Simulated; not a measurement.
A 2-atom cell of RbCl started from a crystallographic database, relaxed with r2SCAN, was run in a PAW code under altered settings. All numbers are computed, without spin polarisation but where a row says otherwise.

```yaml
crystal:
  lattice:
    - [0.00000, 3.30573, 3.30573]
    - [3.30573, 0.00000, 3.30573]
    - [3.30573, 3.30573, 0.00000]
  atoms:
    - { symbol: Rb, position: [0.00000, 0.00000, 0.00000] }
    - { symbol: Cl, position: [0.50000, 0.50000, 0.50000] }
```

The base run's other keys:
```yaml
kpoints:
  mp_grid: { grid: [4, 4, 4] }
hamiltonian:
  xc: hse06
scf:
  occupations: { method: fixed }
  n_extra_bands: 4
```

It takes 9 iterations with 1411 plane waves at 420 eV and 8 k points, and leaves a mean stress of +0.35 GPa. The gap over this mesh is 6.250 eV.

Outcomes, with energy and stress as changes against the base:
```csv
setting,outcome,ΔF (meV/atom),Δ mean stress (GPa),gap on the mesh (eV),iterations
"PBE hybrid, exx coeff -0.2, omega 0.3 1/Å",refused,–,–,–,–
"PBE hybrid, exx coeff 0.5, unscreened",converged,–,-0.3,9.075,14
"PBE hybrid, exx coeff 0.35, unscreened",converged,–,-0.2,7.820,12
"PBE hybrid, exx coeff 0.3, unscreened",converged,–,-0.1,7.405,11
basis.ecutwfc: 500,converged,-0.1,0.0,6.250,9
scf.n_extra_bands: 24,converged,0.0,0.0,6.250,9
```
A dash marks a value that wasn't obtained or can't be compared. Stress is positive in compression.

- PBE hybrid, exx coeff -0.2, omega 0.3 1/Å. It is rejected at once. Error: invalid value for `hamiltonian.xc.exx.coeff`: must be finite and in (0, 1]; got -0.2
- PBE hybrid, exx coeff 0.5, unscreened. That is 50 % exact exchange, at all ranges, against HSE06's 25 % screened at 0.208 1/Å. The mean stress moves by -0.3 GPa and the gap on the mesh by +2.825 eV (to 9.075). Totals of different functionals aren't comparable.
- PBE hybrid, exx coeff 0.35, unscreened. That is 35 % exact exchange, at all ranges, against HSE06's 25 % screened at 0.208 1/Å. The mean stress moves by -0.2 GPa and the gap on the mesh by +1.570 eV (to 7.820). Totals of different functionals aren't comparable.
- PBE hybrid, exx coeff 0.3, unscreened. That is 30 % exact exchange, at all ranges, against HSE06's 25 % screened at 0.208 1/Å. The mean stress moves by -0.1 GPa and the gap on the mesh by +1.155 eV (to 7.405). Totals of different functionals aren't comparable.

Within 1 meV an atom, 0.1 GPa and 0.005 eV of the base stay: basis.ecutwfc: 500; scf.n_extra_bands: 24.

The stress of a hybrid is loosely converged in these runs.

The meshes of the hybrids are coarse, so their gaps aren't converged to the digits shown.

Timing: 6 of the runs behind this (inputs of 2 atoms) needed 6.5 to 9.3 s of wall time each (median 7.4 s), on 4 threads (processor not recorded). Of these: HSE06 single point, 6.8 s. Launch command: `dft run input.yaml --threads 4 --pin off --max-ram 3686MiB --backend cpu --events-out ev --progress --plain --runs-dir out`. The program was a development build.
